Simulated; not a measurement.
**Structures of Nb$_{2}$O$_{5}$: which is lowest?**

Plane-wave DFT with scalar-relativistic PAW potentials, cutoff 500 eV, Γ-centred meshes chosen by cell and gap, Gaussian smearing with energies taken to zero width. Every cell was relaxed (cell and atoms) in a run of its own, within the symmetry of its start. Functional: r2SCAN.

Relaxed structures (starts from databases or built by putting these elements on another compound's sites):
A. C2/m, 7 atoms in the computed cell, a = 12.895 Å, b = 3.824 Å, c = 3.983 Å, β = 90.7°; sites (symmetry × multiplicity) Nb m × 4, O 2/m × 2 + m × 4 + m × 4; start: database
B. Cmmm, 7 atoms in the computed cell, a = 3.830 Å, b = 13.092 Å, c = 3.858 Å; sites (symmetry × multiplicity) Nb m2m × 4, O m2m × 4 + m2m × 4 + mmm × 2; start: built
C. C2, 7 atoms in the computed cell, a = 6.091 Å, b = 5.152 Å, c = 5.763 Å, β = 118.5°; sites (symmetry × multiplicity) Nb 1 × 4, O 1 × 4 + 1 × 4 + 2 × 2; start: database
D. C2/c, 14 atoms in the computed cell, a = 12.797 Å, b = 4.893 Å, c = 5.578 Å, β = 104.6°; sites (symmetry × multiplicity) Nb 1 × 8, O 1 × 8 + 1 × 8 + 2 × 4; start: database

Task: Rank them by energy. Could pressure change the order?

Result:
| structure | group | E − E(lowest) (meV/atom) | V (Å³/atom) | gap on mesh (eV) |
| --- | --- | --- | --- | --- |
| D | C2/c | 0.0 | 12.07 | 3.11 |
| A | C2/m | 8.5 | 14.03 | 2.74 |
| B | Cmmm | 29.1 | 13.82 | 1.97 |
| C | C2 | 354 | 11.36 | 2.31 |

D is lowest, 9 meV/atom under A. C is denser by 0.72 Å³/atom, so pressure favours it: ΔE/ΔV, with ΔE in eV and 1 eV/Å³ = 160.2 GPa, gives about 79 GPa for equal enthalpy if both cells were rigid; at such pressures compression changes ΔV much, so this is a scale only. Other structures may lie lower than all of these, and vibrations aren't counted.

Cost: 4 timed runs behind this (r2SCAN cell relaxation; inputs of 7 to 14 atoms) took 79 s to 4 min of wall time each, on 1 to 2 threads of Arm Neoverse V2 or Intel Xeon at 2.5 GHz (Skylake/Cascade Lake). Launch command of the longest: `dft run input.yaml --threads 1 --pin off --max-ram 3072MiB --backend cpu --events-out ev --progress --plain --runs-dir out`. The hosts were shared, and the program was a development build.
